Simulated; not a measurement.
K2PdC4S4N4: checking a database structure before trusting its electric field gradients

The cell is a COD entry, taken as it stands.

Space group P2_1/c (No. 14); a = 4.2800, b = 12.9000, c = 11.1100 Å, β = 98.20°.

```
site  Wyckoff  site symmetry       x       y       z
   K       4e              1  0.6850  0.8537  0.5299
  Pd       2a             -1  0.0000  0.0000  0.0000
  C7       4e              1  0.0340  0.9246  0.2739
 C11       4e              1  0.2170  0.8453  0.7984
 S15       4e              1  0.1210  0.8363  0.9358
 S19       4e              1  0.7650  0.9066  0.1499
 N23       4e              1  0.2740  0.8497  0.6922
 N27       4e              1  0.2020  0.9359  0.3637
```

One atom of each set is listed.

The numbers come from a DFT calculation (PBE, plane waves and PAW, scalar-relativistic, 420 eV cutoff, Γ-centred 7×3×3 k-points, Fermi–Dirac smearing 0.02 eV).

(1) Do the atoms and the cell lie near the calculated equilibrium?

## Answers

(1) No. The largest force is 5.6 eV/Å, on atom 11 (C: 1 N at 1.24 Å, 1 S at 1.64 Å, angle 177°; also 1 Pd at 3.23 Å), and the pressure is 0.1 GPa. Such values can come from imprecise or misplaced coordinates, missing atoms or a wrong setting of the space group; the run alone doesn't tell which, and gradients calculated on this entry can't be taken for those of the compound at ambient conditions.

Timing: the run behind this (30 atoms in its input) needed 3.6 min of wall time on one thread of Arm Neoverse V2. Command: `dft run input.yaml --threads 1 --pin off --max-ram 3072MiB --backend cpu --events-out ev --progress --plain --runs-dir out`. The host was shared with other jobs. The program was a development build.
